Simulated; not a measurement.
## MoSe2: energy along a strain

MoSe2, P6_3/mmc, a = 3.276 Å, c = 12.732 Å. The program: PBE+D3(BJ), PAW, 420 eV, Γ-centred 12×12×2 mesh on 6 atoms, Gaussian smearing 0.05 eV; no spin polarisation. Cell vectors (Å): 3.276 0.000 0.000; -1.638 2.837 0.000; 0.000 0.000 12.732. The cell is strained by x per cent times the pattern (1 -1 0 0 0 0) in the order xx yy zz yz xz xy (engineering shears), with fractional coordinates held. y is the free energy over the start, V0 = 19.725 Å³/atom. Points with a strain past 8.5 % were computed too (5) and aren't used here.

```tsv
x (%)	y (meV/atom)
-7.50	?
-3.75	28.51
0.00	0.00
3.75	26.82
7.50	103.06
```

Q: Fit y = c2 x² + c3 x³ to the other rows, get the stiffness along the pattern, and predict the missing energy.

A: Least squares on the rows shown. y = 1.9644 x² − 0.017578 x³. The clamped-ion stiffness p·C·p = 2 × 19.64 eV × 160.2 / 19.725 Å³ = 319 GPa. At x = -7.50 the fit asked for gives 117.91 meV/atom. The run gave 117.79 meV/atom, so the fit is 0.12 meV/atom too high, within twice the rms miss on the fitted rows (0.08 meV/atom). The form still works here, 33 % of the fitted range beyond its end.

Cost: 10 runs of about 1.5 core-minutes in all, on AMD EPYC 9R45 (Zen 5) (shared hosts).